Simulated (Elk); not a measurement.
Crystal: CaO.

```
Ca O
1.0
     0.00000    2.40356    2.40356
     2.40356    0.00000    2.40356
     2.40356    2.40356    0.00000
Ca O
1 1
Direct
  0.00000 0.00000 0.00000
  0.50000 0.50000 0.50000
```

The cell is a database's computed one.

Base run:

| Property | Result |
| --- | --- |
| Program | Elk 11.2.3 (patched build) |
| Functional | WC |
| Potentials or basis | APW+lo converged |
| rgkmax | 10 |
| k mesh | 8 × 8 × 8 |
| Occupations | fermi-dirac, width 0.05 eV |
| Spin | no spin polarisation |

Its results: band gap on the k mesh 3.57 eV, indirect (least direct gap 3.94 eV).

Task: The run is repeated on the same cell with these changes: functional from WC to PBE. What comes out?

Result: Band gap on the k mesh 3.65 eV, indirect (least direct gap 4.03 eV).

Wall times with 2 atoms in the input: WC band structure, 40 s; PBE band structure, 40 s. They ran on 2 threads of Arm Neoverse V1. The times give a sense of scale, and aren't a controlled comparison. The hosts were shared, so the times are rough.
